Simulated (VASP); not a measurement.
Here is a VASP 6.6.1 calculation.

File POSCAR:

```
LiHg
1.0
    3.3013319000      0.0000000000      0.0000000000
    0.0000000000      3.3013319000      0.0000000000
    0.0000000000      0.0000000000      3.3013319000
Li Hg
1 1
Direct
    0.5000000000      0.5000000000      0.5000000000
    0.0349767922      0.0349767922      0.0349767922
```

The input INCAR.step1:

```
ALGO = Normal
EDIFF = 1E-4
ENCUT = 520
GGA = PE
ISMEAR = -1
LASPH = T
LCHARG = F
LREAL = F
LWAVE = T
NBANDS = 14
NELM = 100
PREC = Accurate
SIGMA = 0.05
```

Contents of INCAR.step2:

```
ALGO = Normal
EDIFF = 1E-8
ENCUT = 520
ISIF = 2
ISMEAR = -1
ISTART = 1
LASPH = T
LCHARG = F
LEFG = T
LMIXTAU = T
LREAL = F
LWAVE = F
METAGGA = R2SCAN
NBANDS = 14
NELM = 100
PREC = Accurate
SIGMA = 0.05
```

KPOINTS

```
k-points
0
Gamma
  10 10 10
```

Potentials or basis: VASP PAW PBE potentials, release 64 (Li_sv, Hg).

Command:

```bash
$ cat potpaw_PBE.64/Li_sv/POTCAR potpaw_PBE.64/Hg/POTCAR > POTCAR
$ cp INCAR.step1 INCAR
$ mpirun -np 1 vasp_std > vasp.out
$ cp INCAR.step2 INCAR
$ mpirun -np 1 vasp_std > vasp.out
```

**Question.** Estimate the largest force.

**Answer.** 0.353 eV/Å.

**Question.** Predict the band gap on the k mesh.

**Answer.** None (metal or under the smearing width).

Forces on the atoms (eV/Å):
```
Li   0.204  0.204  0.204
Hg  -0.204 -0.204 -0.204
```

Caveat: the PAW data sets were made with another functional, which shifts forces and pressure a little. Spin-orbit coupling is left out, which matters for the levels of Hg.

Timing: the VASP run behind this (2 atoms in its input) took 4.7 min (wall time) on one MPI rank of Intel Xeon Platinum 8488C (Sapphire Rapids). The host was shared with other jobs.
